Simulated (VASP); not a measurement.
# BeSe: molecular dynamics at constant energy

BeSe, F-43m (no. 216), 8 atoms in the cell. PBE, molecular dynamics; PAW potentials Se, Be (PBE set).

Ensemble: NVE; Starting temperature (K): 1000.

## Input

INCAR:
```
SYSTEM = BeSe
GGA = PE
PREC = Normal
ENCUT = 250
EDIFF = 1E-6
NELMIN = 4
NELM = 60
ALGO = Normal
LREAL = Auto
LASPH = .True.
ISMEAR = 0
SIGMA = 0.05
ISYM = 0
LWAVE = .False.
LCHARG = .False.
IBRION = 0
NSW = 60
POTIM = 1.0
TEBEG = 1000
ISIF = 2
RANDOM_SEED = 39078 0 0
MDALGO = 1
ANDERSEN_PROB = 0.0
KPAR = 2
```

KPOINTS:
```
k-points
0
Monkhorst-Pack
  2 2 2
```

POSCAR:
```
BeSe
1.0
    5.0700000000      0.0000000000      0.0000000000
    0.0000000000      5.0700000000      0.0000000000
    0.0000000000      0.0000000000      5.0700000000
Se Be
4 4
Direct
    0.2500000000      0.2500000000      0.2500000000
    0.2500000000      0.7500000000      0.7500000000
    0.7500000000      0.2500000000      0.7500000000
    0.7500000000      0.7500000000      0.2500000000
    0.0000000000      0.0000000000      0.0000000000
    0.0000000000      0.5000000000      0.5000000000
    0.5000000000      0.0000000000      0.5000000000
    0.5000000000      0.5000000000      0.0000000000
```

Commands:
```
cat potpaw_PBE.64/Se/POTCAR potpaw_PBE.64/Be/POTCAR > POTCAR
mpirun -np 2 vasp_std > vasp.out
```

## Result

- Rise of the mean potential energy above the start (meV/atom): 58.2
- Mean temperature (K): 486
- Electronic steps per ionic step after the first: 4.1

Course of the run:

| Time (fs) | Temperature (K) | Potential energy less the first (meV/atom) |
|---|---|---|
| 1 | 1000 | 0.0 |
| 6 | 819 | 20.6 |
| 10 | 534 | 52.9 |
| 15 | 294 | 80.0 |
| 19 | 304 | 78.8 |
| 24 | 476 | 59.4 |
| 28 | 598 | 45.6 |
| 33 | 625 | 42.5 |
| 37 | 561 | 49.7 |
| 42 | 435 | 64.0 |
| 46 | 332 | 75.7 |
| 51 | 267 | 83.1 |
| 55 | 301 | 79.2 |
| 60 | 413 | 66.5 |

The mean temperature lies below the starting 1000 K, since the atoms start on their sites and part of their kinetic energy turns into potential energy.

REPORT:
```
MDALGO =   1
         ANDERSEN_PROB =  0.00000000
               SCALING =       0
                 CNEXP =     9.000   14.000
           RANDOM_SEED =             39078                0                0

   original number of atomic DOF:         21
   number of independent constraints:      0
   number of active DOF:                  21

========================================
         MD step No.       1
========================================

  Atomic velocities initialized by STEP_tb

  >Energies
                    E_tot             E_pot             E_kin               EPS                ES
   e_b>   -0.34115114E+02   -0.35019940E+02    0.90482552E+00    0.00000000E+00    0.00000000E+00

  >Temperature
               T_sim     T_inst
   tmprt>   1000.000   1000.000

  >Thermostat, num. of collisions:                0

           RANDOM_SEED =             39078               96                0

[... steps left out ...]

========================================
         MD step No.      60
========================================

  >Energies
                    E_tot             E_pot             E_kin               EPS                ES
   e_b>   -0.34114278E+02   -0.34488198E+02    0.37392030E+00    0.00000000E+00    0.00000000E+00

  >Temperature
               T_sim     T_inst
   tmprt>   1000.000    413.251

  >Thermostat, num. of collisions:                0

           RANDOM_SEED =             39078             2928                0
```

OSZICAR:
```
N       E                     dE             d eps       ncg     rms          rms(c)
DAV:   1     0.913241946208E+02    0.91324E+02   -0.87874E+03   168   0.732E+02
DAV:   2    -0.286570685722E+02   -0.11998E+03   -0.11487E+03   236   0.158E+02
DAV:   3    -0.355507314595E+02   -0.68937E+01   -0.68606E+01   216   0.416E+01
DAV:   4    -0.356200046862E+02   -0.69273E-01   -0.69220E-01   188   0.460E+00
DAV:   5    -0.356211345121E+02   -0.11298E-02   -0.11298E-02   193   0.533E-01    0.725E+00
DAV:   6    -0.351801975091E+02    0.44094E+00   -0.25821E-01   168   0.256E+00    0.454E+00
DAV:   7    -0.350154211409E+02    0.16478E+00   -0.48196E-01   168   0.353E+00    0.514E-01
DAV:   8    -0.350193835731E+02   -0.39624E-02   -0.13727E-02   178   0.648E-01    0.647E-02
DAV:   9    -0.350198261101E+02   -0.44254E-03   -0.41986E-04   198   0.124E-01    0.414E-02
DAV:  10    -0.350199357335E+02   -0.10962E-03   -0.12715E-04   178   0.668E-02    0.600E-03
DAV:  11    -0.350199393409E+02   -0.36074E-05   -0.54581E-06   208   0.126E-02    0.385E-03
DAV:  12    -0.350199398769E+02   -0.53595E-06   -0.97587E-07   104   0.590E-03
[... left out ...]
     58 T=   366. E= -.34114185E+02 F= -.34445175E+02 E0= -.34445175E+02  EK= 0.33099E+00 SP= 0.00E+00 SK= 0.00E+00
     59 T=   390. E= -.34114240E+02 F= -.34466898E+02 E0= -.34466898E+02  EK= 0.35266E+00 SP= 0.00E+00 SK= 0.00E+00
[... last step whole ...]
       N       E                     dE             d eps       ncg     rms          rms(c)
DAV:   1    -0.344881954760E+02   -0.21297E-01   -0.10578E-05   236   0.626E-01    0.172E-03
DAV:   2    -0.344881980453E+02   -0.25693E-05   -0.19986E-05   198   0.274E-02    0.327E-03
DAV:   3    -0.344881980438E+02    0.14718E-08   -0.17486E-07   139   0.276E-03    0.275E-03
DAV:   4    -0.344881980530E+02   -0.91395E-08   -0.20462E-07   139   0.298E-03
     60 T=   413. E= -.34114278E+02 F= -.34488198E+02 E0= -.34488198E+02  EK= 0.37392E+00 SP= 0.00E+00 SK= 0.00E+00
```

Limits: 60 fs of 8 atoms are too short for converged averages; the cell is only 5.1 Å across, so each atom moves in step with near copies of itself.

VASP 6.6.1 took 125 s on 2 cores (AMD EPYC 7R43 (Zen 3)), a shared host.
